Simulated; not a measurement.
**Cs$_{2}$NaYF$_{6}$: reading a single point**

```
F Y Cs Na
1.0
     0.00000    4.60421    4.60421
     4.60421    0.00000    4.60421
     4.60421    4.60421    0.00000
F Y Cs Na
6 1 2 1
Cartesian
  2.3021 4.6042 4.6042
  4.6042 2.3021 4.6042
  6.9063 4.6042 4.6042
  4.6042 6.9063 4.6042
  4.6042 4.6042 2.3021
  4.6042 4.6042 6.9063
  0.0000 0.0000 0.0000
  2.3021 2.3021 2.3021
  6.9063 6.9063 6.9063
  4.6042 4.6042 4.6042
```

Level: r2SCAN, no spin polarisation; 500 eV; 5×5×5 Γ-centred mesh; cold occupations (width 0.0101 eV); the program, fixed geometry.

- Band edges: Within 0.7 eV of the edges, the states project mainly on F p (95 %) below the gap and on Y d (84 %) above it.
- Electronic structure: The gap is 7.57 eV, direct at the points sampled. A semilocal functional usually gives too small a gap.
- Forces: The largest is on F2 (and as large on other atoms): 1.34 eV/Å, components (0.00, -1.34, 0.00). It makes 0° with the line to a nearest neighbour, Y7 at 2.30 Å, pointing towards it.
- Contacts: F–Y at 2.30 Å: least valence density 0.35 e/Å³ and ELF 0.11 there. F–Na at 2.30 Å: least valence density 0.12 e/Å³ and ELF 0.02 there, a closed-shell (ionic or weak) contact. Cs–F at 3.26 Å: least valence density 0.06 e/Å³ and ELF 0.02 there, a closed-shell (ionic or weak) contact. These are pseudo-fields; inside the PAW spheres they differ from the all-electron ones.
- Charges: Bader charges in e: Cs +0.91, Na +0.91, Y +2.38, F -0.85. In the mean Y gives up most and F takes most.

Origin: a database entry at a rescaled volume.

Cost: the run behind this (10 atoms in its input) needed 78 s of wall time on one thread (processor not recorded). The program was a development build.
